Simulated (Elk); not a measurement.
# A series in volume per atom on Sb

All results are calculated (Elk 11.2.3 patched). All-electron APW+lo DFT of a crystal at fixed atoms; charges and moments inside the muffin-tin spheres and between them, moments signed along the start.

Cell of the first row (space group Im-3m, No. 229):
```
cell vectors (Å)
  -1.8331     1.8331     1.8331
   1.8331    -1.8331     1.8331
   1.8331     1.8331    -1.8331
atoms (fractions of the cell vectors)
Sb  0.00000  0.00000  0.00000
```

Settings of every row: method all-electron APW+lo; functional PBE; relativity scalar; k mesh 12x12x12; filling fermi-dirac; smearing width 0.0816 eV; radius times cutoff 8; density cutoff 16 1/bohr; wave l max 10; potential l max 7; inner l max 3; radial mesh scale 2; empty states per atom 8; radial step 4; loop limit 120; point nuclei yes; added local orbitals none.

Atom:
| element | start moment (sign of the seed field) | sphere radius (Å) |
| --- | --- | --- |
| Sb | 0 | 1.3759 |

Limits: no spin-orbit coupling on heavy atoms; the cell comes from a prototype or a list of computed structures and needn't be the stable phase.

| row | volume per atom (Å³) | interstitial charge (electrons) |
| --- | --- | --- |
| 1 | 24.64 | 2.0459 |
| 2 | 25.165 | 2.0657 |
| 3 | 25.689 | 2.0842 |
| 4 | 25.951 | 2.0929 |
| 5 | 26.213 | ? |
| 6 | 26.475 | 2.1095 |
| 7 | 26.737 | 2.1174 |
| 8 | 27.262 | 2.1325 |
| 9 | 27.786 | 2.1466 |

Question: what interstitial charge should row 5 give?

Worked fit of interstitial charge. Take t = volume per atom − 26, in Å³. The shown rows have t = -1.36, -0.835, -0.311, -0.049, 0.475, 0.737, 1.262, 1.786. Least squares give interstitial charge = 2.09446 + 0.032816 × t − 0.002062 × t² electrons; a straight line predicts inner rows, each left out in turn, worse (root mean square 0.0016 against 0.00013 electrons). The rows lie off it by -0.0001, 0.0001, 0.0001, 0.0001, -0.0001, -0.0001, -0.0001, 0.0001. The withheld row has t = 0.213, so the fit gives 2.09446 + 0.032816 × (0.213) − 0.002062 × (0.213)² = 2.1014 electrons.

The calculation gave 2.1014 electrons. The fit meets it to the printed digit.

Time and hardware: 9 timed runs behind this needed 20 to 38 s of wall time each (median 21 s), on one thread of Arm Neoverse N1. Launch command: `OMP_NUM_THREADS=1 elk`. The hosts were shared with other jobs.
